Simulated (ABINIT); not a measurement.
# SiC (Moissanite 3C) (F-43m) in ABINIT: notebook

The runs below take SiC (Moissanite 3C) through single point, relaxation of cell and atoms, with LDA.

Program: ABINIT 10.8.3 (patched build). These are calculated values, not measurements. Logs are shortened: lines on timing, memory, paths and dates and some standing lists are left out, and cuts for length are marked. The log counts tension as positive stress, the text compression.

**Measured values to compare with.**

“Insight into the structural, elastic and electronic properties of a new orthorhombic 6O-SiC polytype”, 2020, pmc:7200658 quotes, for a bulk crystal of SiC: band gap 2.4 eV (indirect).

How close the calculation comes is told below.

## 1. The structure

It takes space group F-43m (No. 216, cubic). Conventional cell: a = 4.358 Å, b = 4.358 Å, c = 4.358 Å, α = 90.00°, β = 90.00°, γ = 90.00°. Si (site symmetry -43m) has 4 C at 1.89 Å as nearest neighbours. Around C (site symmetry -43m) lie 4 Si at 1.89 Å.

## 2. Single point, LDA

run.abi

```
# Pseudopotentials
pp_dirpath "./"
pseudos "Si.upf, C.upf"

# Structure
acell 5.8233258895 5.8233258895 5.8233258895
rprim
     0.0000000000     0.7071067812     0.7071067812
     0.7071067812     0.0000000000     0.7071067812
     0.7071067812     0.7071067812     0.0000000000
ntypat 2
znucl 14 6
natom 2
typat 1 2
xcart
     0.0000000000     0.0000000000     0.0000000000
     6.1765698383     6.1765698383     6.1765698383

# Plane-wave basis
ecut 1006.821291 eV

# k points
kptopt 1
ngkpt 8 8 8
nshiftk 1
shiftk 0.0 0.0 0.0

# Exchange and correlation
ixc 7

# Bands and occupations
nband 8
occopt 3
tsmear 0.05 eV

# SCF cycle
nstep 100
tolvrs 1.0e-10

# Output
iomode 3
prtwf 0
prteig 0
prtebands 0
enunit 2
prtden 1
prtvha 1
prtvclmb 1
prtpot 1
prtelf 1
```

Potentials or basis: PseudoDojo NC SR LDA v0.4.1 standard.

The run is started by

```
$ abinit run.abi > log 2>&1
```

run.abo:

```text
.Version 10.8.3 of ABINIT
 Symmetries : space group F-4 3 m (#216); Bravais cF (face-center cubic)
================================================================================
 Values of the parameters that define the memory need of the present run
     intxc =       0    ionmov =       0      iscf =       7    lmnmax =       6
     lnmax =       6     mgfft =      32  mpssoang =       3    mqgrid =    3001
     natom =       2  nloc_mem =       1    nspden =       1   nspinor =       1
    nsppol =       1      nsym =      24    n1xccc =    2501    ntypat =       2
    occopt =       3   xclevel =       1
       mpw =        1514          nfft =       32768          nkpt =          29
================================================================================
================================================================================

--------------------------------------------------------------------------------
------------- Echo of variables that govern the present computation ------------
--------------------------------------------------------------------------------
 -outvars: echo values of preprocessed input variables --------
            acell      5.8233258895E+00  5.8233258895E+00  5.8233258895E+00 Bohr
              amu      2.80855000E+01  1.20110000E+01
             ecut      3.70000000E+01 Hartree
           enunit           2
              ixc           7
         kptrlatt        8    0    0      0    8    0      0    0    8
          kptrlen      4.65866071E+01
            natom           2
            nband           8
            ngfft          32      32      32
             nkpt          29
            nstep         100
             nsym          24
           ntypat           2
           occopt           3
        prtebands           0
           prteig           0
           prtelf           1
           prtpot           1
         prtvclmb           1
           prtvha           1
            prtwf           0
            rprim      0.0000000000E+00  7.0710678120E-01  7.0710678120E-01
                       7.0710678120E-01  0.0000000000E+00  7.0710678120E-01
                       7.0710678120E-01  7.0710678120E-01  0.0000000000E+00
          spgroup         216
           tolvrs      1.00000000E-10
           tsmear      1.83746611E-03 Hartree
            typat      1  2
           xangst      0.0000000000E+00  0.0000000000E+00  0.0000000000E+00
                       3.2684999978E+00  3.2684999978E+00  3.2684999978E+00
            xcart      0.0000000000E+00  0.0000000000E+00  0.0000000000E+00
                       6.1765698384E+00  6.1765698384E+00  6.1765698384E+00
             xred      0.0000000000E+00  0.0000000000E+00  0.0000000000E+00
                       7.5000000000E-01  7.5000000000E-01  7.5000000000E-01
            znucl       14.00000    6.00000

================================================================================

 chkinp: Checking input parameters for consistency.

================================================================================
== DATASET  1 ==================================================================

--- !DatasetInfo
iteration_state: {dtset: 1, }
dimensions: {natom: 2, nkpt: 29, mband: 8, nsppol: 1, nspinor: 1, nspden: 1, mpw: 1514, }
cutoff_energies: {ecut:  37.0, pawecutdg:  -1.0, }
electrons: {nelect:   8.00000000E+00, charge:   0.00000000E+00, occopt:   3.00000000E+00, tsmear:   1.83746611E-03, }
meta: {optdriver: 0, ionmov: 0, optcell: 0, iscf: 7, paral_kgb: 0, }
...

 Exchange-correlation functional for the present dataset will be:
  LDA: Perdew-Wang 92 LSD fit to Ceperley-Alder data - ixc=7
  J.P.Perdew and Y.Wang, PRB 45, 13244 (1992)

 Real(R)+Recip(G) space primitive vectors, cartesian coordinates (Bohr,Bohr^-1):
 R(1)=  0.0000000  4.1177132  4.1177132  G(1)= -0.1214266  0.1214266  0.1214266
 R(2)=  4.1177132  0.0000000  4.1177132  G(2)=  0.1214266 -0.1214266  0.1214266
 R(3)=  4.1177132  4.1177132  0.0000000  G(3)=  0.1214266  0.1214266 -0.1214266
 Unit cell volume ucvol=  1.3963629E+02 bohr^3
 Angles (23,13,12)=  6.00000000E+01  6.00000000E+01  6.00000000E+01 degrees

 getcut: wavevector=  0.0000  0.0000  0.0000  ngfft=  32  32  32
         ecut(hartree)=     37.000   => boxcut(ratio)=   2.00684

--- Pseudopotential description ------------------------------------------------
- pspini: atom type   1  psp file is ./Si.upf
12 -1012 2 -1 1510                            pspcod,pspxc,lmax,lloc,mmax
     nproj     2     2     2

- pspini: atom type   2  psp file is ./C.upf
12 -1012 1 -1 1234                            pspcod,pspxc,lmax,lloc,mmax
     nproj     2     2     0

   8.81685569E+01                                ecore*ucvol(ha*bohr**3)
--------------------------------------------------------------------------------

================================================================================

--- !BeginCycle
iteration_state: {dtset: 1, }
solver: {iscf: 7, nstep: 100, nline: 4, wfoptalg: 0, }
tolerances: {tolvrs: 1.00E-10, }
...

     iter   Etot(hartree)      deltaE(h)  residm     vres2
 ETOT  1  -10.206600439521    -1.021E+01 1.193E-01 4.064E+02
 ETOT  2  -10.268694696741    -6.209E-02 1.450E-02 1.850E+02
 ETOT  3  -10.316325582900    -4.763E-02 3.620E-03 1.839E-01
 ETOT  4  -10.316376216091    -5.063E-05 1.576E-03 1.750E-03
 ETOT  5  -10.316376500209    -2.841E-07 3.714E-04 7.253E-05
 ETOT  6  -10.316376510226    -1.002E-08 3.757E-04 2.381E-07
 ETOT  7  -10.316376510247    -2.127E-11 1.223E-04 1.198E-09
 ETOT  8  -10.316376510247    -6.750E-14 1.320E-04 1.676E-10
 ETOT  9  -10.316376510247    -2.061E-13 4.074E-05 5.824E-13

 At SCF step    9       vres2   =  5.82E-13 < tolvrs=  1.00E-10 =>converged.

 Compute ELF
--------------------------------------------------------------------------------

 Compute kinetic energy density

 Compute gradient of the electron density
 Electron Localization Function (ELF) [min:0;max:1]
)     Maximum=    9.3065E-01  at reduced coord.    0.8750    0.8750    0.8750
)     Minimum=    5.3655E-07  at reduced coord.    0.0000    0.0000    0.0000
   Integrated=    5.9702E+01

--------------------------------------------------------------------------------
 End of ELF section

 Cartesian components of stress tensor (hartree/bohr^3)
  sigma(1 1)=  1.77005112E-04  sigma(3 2)=  0.00000000E+00
  sigma(2 2)=  1.77005112E-04  sigma(3 1)=  0.00000000E+00
  sigma(3 3)=  1.77005112E-04  sigma(2 1)=  0.00000000E+00

--- !ResultsGS
iteration_state: {dtset: 1, }
comment   : Summary of ground state results
lattice_vectors:
- [  0.0000000,   4.1177132,   4.1177132, ]
- [  4.1177132,   0.0000000,   4.1177132, ]
- [  4.1177132,   4.1177132,   0.0000000, ]
lattice_lengths: [   5.82333,    5.82333,    5.82333, ]
lattice_angles: [ 60.000,  60.000,  60.000, ] # degrees, (23, 13, 12)
lattice_volume:   1.3963629E+02
convergence: {deltae: -2.061E-13, res2:  5.824E-13, residm:  4.074E-05, diffor: null, }
etotal    :  -1.03163765E+01
entropy   :   0.00000000E+00
fermie    :   2.85759541E-01
cartesian_stress_tensor: # hartree/bohr^3
- [  1.77005112E-04,   0.00000000E+00,   0.00000000E+00, ]
- [  0.00000000E+00,   1.77005112E-04,   0.00000000E+00, ]
- [  0.00000000E+00,   0.00000000E+00,   1.77005112E-04, ]
pressure_GPa:  -5.2077E+00
xred      :
- [  0.0000E+00,   0.0000E+00,   0.0000E+00, Si]
- [  7.5000E-01,   7.5000E-01,   7.5000E-01,  C]
cartesian_forces: # hartree/bohr
- [ -0.00000000E+00,  -0.00000000E+00,  -0.00000000E+00, ]
- [ -0.00000000E+00,  -0.00000000E+00,  -0.00000000E+00, ]
force_length_stats: {min:   0.00000000E+00, max:   0.00000000E+00, mean:   0.00000000E+00, }
...

 Integrated electronic density in atomic spheres:
 ------------------------------------------------
 Atom  Sphere_radius  Integrated_density
    1        2.00000          1.94546505
    2        2.00000          4.20941694
================================================================================

 ----iterations are completed or convergence reached----

 Mean square residual over all n,k,spin=   27.909E-08; max=  40.743E-06
 reduced coordinates (array xred) for    2 atoms
       0.000000000000      0.000000000000      0.000000000000
       0.750000000000      0.750000000000      0.750000000000
 rms dE/dt=  0.0000E+00; max dE/dt=  0.0000E+00; dE/dt below (all hartree)
    1       0.000000000000      0.000000000000      0.000000000000
    2       0.000000000000      0.000000000000      0.000000000000

 cartesian coordinates (angstrom) at end:
    1      0.00000000000000     0.00000000000000     0.00000000000000
    2      3.26849999781708     3.26849999781708     3.26849999781708

 cartesian forces (hartree/bohr) at end:
    1     -0.00000000000000    -0.00000000000000    -0.00000000000000
    2     -0.00000000000000    -0.00000000000000    -0.00000000000000
 frms,max,avg= 0.0000000E+00 0.0000000E+00   0.000E+00  0.000E+00  0.000E+00 h/b

 cartesian forces (eV/Angstrom) at end:
    1     -0.00000000000000    -0.00000000000000    -0.00000000000000
    2     -0.00000000000000    -0.00000000000000    -0.00000000000000
 frms,max,avg= 0.0000000E+00 0.0000000E+00   0.000E+00  0.000E+00  0.000E+00 e/A
 length scales=  5.823325889500  5.823325889500  5.823325889500 bohr
              =  3.081571350294  3.081571350294  3.081571350294 angstroms
 Fermi (or HOMO) energy (hartree) =   0.28576   Average Vxc (hartree)=  -0.42137
 Eigenvalues (hartree) for nkpt=  29  k points:
 kpt#   1, nband=  8, wtk=  0.00195, kpt=  0.0000  0.0000  0.0000 (reduced coord)
  -0.30203    0.26116    0.26116    0.26116    0.49215    0.52586    0.52586    0.52586
      occupation numbers for kpt#   1
   2.00000    2.00000    2.00000    2.00000    0.00000    0.00000    0.00000    0.00000
 prteigrs : prtvol=0 or 1, do not print more k-points.

 Fermi (or HOMO) energy (eV) =   7.77591   Average Vxc (eV)= -11.46605
 Eigenvalues (   eV  ) for nkpt=  29  k points:
 kpt#   1, nband=  8, wtk=  0.00195, kpt=  0.0000  0.0000  0.0000 (reduced coord)
  -8.21871    7.10657    7.10657    7.10657   13.39204   14.30931   14.30931   14.30931
 prteigrs : prtvol=0 or 1, do not print more k-points.

--- !EnergyTerms
iteration_state     : {dtset: 1, }
comment             : Components of total free energy in Hartree
kinetic             :  5.91848935007564E+00
hartree             :  1.15542772939414E+00
xc                  : -3.77802530689042E+00
Ewald energy        : -1.04656108845035E+01
psp_core            :  6.31415799874049E-01
local_psp           : -4.07529833348405E+00
non_local_psp       :  2.97225136504724E-01
internal            : -1.03163765090295E+01
'-kT*entropy'       : -1.21772307311608E-09
total_energy        : -1.03163765102472E+01
total_energy_eV     : -2.80722905879302E+02
band_energy         :  3.63837593396073E-01
...

 Cartesian components of stress tensor (hartree/bohr^3)
  sigma(1 1)=  1.77005112E-04  sigma(3 2)=  0.00000000E+00
  sigma(2 2)=  1.77005112E-04  sigma(3 1)=  0.00000000E+00
  sigma(3 3)=  1.77005112E-04  sigma(2 1)=  0.00000000E+00

-Cartesian components of stress tensor (GPa)         [Pressure= -5.2077E+00 GPa]
- sigma(1 1)=  5.20767018E+00  sigma(3 2)=  0.00000000E+00
- sigma(2 2)=  5.20767018E+00  sigma(3 1)=  0.00000000E+00
- sigma(3 3)=  5.20767018E+00  sigma(2 1)=  0.00000000E+00

== END DATASET(S) ==============================================================
================================================================================

 -outvars: echo values of variables after computation  --------
            acell      5.8233258895E+00  5.8233258895E+00  5.8233258895E+00 Bohr
           etotal     -1.0316376510E+01
            fcart     -0.0000000000E+00 -0.0000000000E+00 -0.0000000000E+00
                      -0.0000000000E+00 -0.0000000000E+00 -0.0000000000E+00
            rprim      0.0000000000E+00  7.0710678120E-01  7.0710678120E-01
                       7.0710678120E-01  0.0000000000E+00  7.0710678120E-01
                       7.0710678120E-01  7.0710678120E-01  0.0000000000E+00
           strten      1.7700511156E-04  1.7700511156E-04  1.7700511156E-04
                       0.0000000000E+00  0.0000000000E+00  0.0000000000E+00
           xangst      0.0000000000E+00  0.0000000000E+00  0.0000000000E+00
                       3.2684999978E+00  3.2684999978E+00  3.2684999978E+00
             xred      0.0000000000E+00  0.0000000000E+00  0.0000000000E+00
                       7.5000000000E-01  7.5000000000E-01  7.5000000000E-01
 Calculation completed.
```

Run time: 7.9 s. Hardware: 1 thread of Arm Neoverse V2, shared host; peak memory 0.06 GiB.

Results:

* Free energy: -280.7229 eV
* Pressure: -5.2 GPa
* Band gap on the k mesh: 1.33 eV, indirect (least direct gap 4.53 eV)
* Valence electrons inside the program's atomic spheres: Si 1.95; C 4.21

Levels at points of the mesh, in eV from the valence-band top:
```csv
k point,band 2,band 3,band 4,band 5,band 6,band 7
"(0.00, 0.00, 0.00)",0.00,0.00,0.00,6.29,7.20,7.20
"(0.50, 0.00, 0.00)",-8.56,-1.06,-1.06,5.39,7.15,7.15
"(0.50, 0.50, 0.00)",-7.83,-3.20,-3.20,1.33,4.20,13.82
```

## 3. Relaxation of cell and atoms, LDA

run.abi

```
pp_dirpath "./"
pseudos "Si.upf, C.upf"

acell 3*1.0
rprim
     0.0000000000     4.1177132256     4.1177132256
     4.1177132256     0.0000000000     4.1177132256
     4.1177132256     4.1177132256     0.0000000000
ntypat 2
znucl 14 6
natom 2
typat 1 2
chkprim 0
chksymtnons 0
tolsym 1.0e-6
xred
            0.0            0.0            0.0
            3/4            3/4            3/4

ecut 37.0
ecutsm 0.5

kptopt 1
ngkpt 8 8 8
nshiftk 1
shiftk 0.0 0.0 0.0

ixc 7

nband 8
occopt 3
tsmear 0.00183747

nstep 80
tolvrs 1.0e-12

iomode 3
prteig 0
prtebands 0
prtwf 0
prtden 0

ionmov 22
optcell 2
ntime 50
tolmxf 2.0e-5
dilatmx 1.08
```

Potentials or basis: PseudoDojo NC SR LDA v0.4.1 standard.

The run is started by

```
$ abinit run.abi > log 2>&1
```

Wall time 32 s (1 thread of Arm Neoverse V2, shared host); peak memory 0.07 GiB.

Results (log left out):

| Item | Value |
| --- | --- |
| Free energy | -280.7295 eV |
| Relaxed volume | 10.12 Å³/atom |
| Relaxed cell | a = 3.059 Å, b = 3.059 Å, c = 3.059 Å, α = 60.00°, β = 60.00°, γ = 60.00° |
| Space group after relaxing (to 0.05 Å) | F-43m (No. 216) |
| Energy gained by relaxing | 3.5 meV/atom |
| Ionic steps | 4 |
| Pressure after relaxing | 0.0 GPa |
| Band gap on the k mesh | 1.31 eV, indirect (least direct gap 4.55 eV) |

Step by step:
```
step  energy change (eV)  largest force (eV/Å)  pressure (GPa)  volume (Å³)
   1              0.0000                0.0000           -4.86        20.69
   2             -0.0063                0.0000           -1.65        20.39
   3             -0.0071                0.0000            0.06        20.23
   4             -0.0071                0.0000            0.00        20.24
```

Final structure:
```
CELL_PARAMETERS angstrom
0.00000 2.16296 2.16296
2.16296 0.00000 2.16296
2.16296 2.16296 0.00000
ATOMIC_POSITIONS crystal
Si 0.00000 0.00000 0.00000
C 0.75000 0.75000 0.75000
```

## 4. Single point, LDA (cell relaxed)

run.abi

```
# Pseudopotentials
pp_dirpath "./"
pseudos "Si.upf, C.upf"

# Structure
acell 5.7804613738 5.7804613738 5.7804613738
rprim
     0.0000000000     0.7071067812     0.7071067812
     0.7071067812     0.0000000000     0.7071067812
     0.7071067812     0.7071067812     0.0000000000
ntypat 2
znucl 14 6
natom 2
typat 1 2
xred
     0.0000000000     0.0000000000     0.0000000000
     0.7500000000     0.7500000000     0.7500000000
chkprim 0
chksymtnons 0
tolsym 1.0e-6

# Plane-wave basis
ecut 37.0

# k points
kptopt 1
ngkpt 8 8 8
nshiftk 1
shiftk 0.0 0.0 0.0

# Exchange and correlation
ixc 7

# Bands and occupations
nband 8
occopt 3
tsmear 0.00183747

# SCF cycle
nstep 100
tolvrs 1.0e-10

# Output
iomode 3
prtwf 0
prteig 0
prtebands 0
prtden 1
prtvha 1
prtvclmb 1
prtpot 1
prtelf 1
```

The run is started by

```
$ abinit run.abi > log 2>&1
```

It took 7.6 s on 1 thread of Arm Neoverse V2, shared host; peak memory 0.07 GiB.

The run converged. Its results:

- Free energy: -280.7300 eV
- Pressure: -0.4 GPa
- Band gap on the k mesh: 1.31 eV, indirect (least direct gap 4.55 eV)
- Valence electrons inside the program's atomic spheres: Si 1.98; C 4.26

Levels at points of the mesh, in eV from the valence-band top:
```tsv
k point	band 2	band 3	band 4	band 5	band 6	band 7
(0.00, 0.00, 0.00)	0.00	0.00	0.00	6.55	7.36	7.36
(0.50, 0.00, 0.00)	-8.69	-1.06	-1.06	5.59	7.24	7.24
(0.50, 0.50, 0.00)	-7.90	-3.24	-3.24	1.31	4.28	14.07
```

A k mesh can miss the band edges.

## 5. Summary

```csv
task,cell,cell freedom (optcell),optimiser (ionmov),cutoff smearing ecutsm (Ha),force stop (Ha/bohr),gap on the mesh (eV),pressure (GPa)
single point,as given,-,-,-,-,1.33,-5.2
relaxation of cell and atoms,relaxed,2,22,0.5,2e-05,1.31,0.0
single point,cell relaxed,-,-,-,-,1.31,-0.4
```

Alike in all rows: level LDA; potentials or basis PseudoDojo NC SR LDA v0.4.1 standard; no spin polarisation; k mesh 8 × 8 × 8; cutoff (eV) 1007; smearing fermi-dirac 0.05 eV.

Absolute energies hang on the potentials; compare differences alone.

## 6. How close it comes

Step 2. Measured gap of SiC: 2.4 eV (indirect; quoted in “Insight into the structural, elastic and electronic properties of a new orthorhombic 6O-SiC polytype”, 2020, pmc:7200658). This calculation gives 1.33 eV (-1.07 eV). The value is that of LDA on a finite k mesh, which can miss the band edges, without temperature or zero-point motion. Semilocal functionals fall short of measured gaps as a rule.
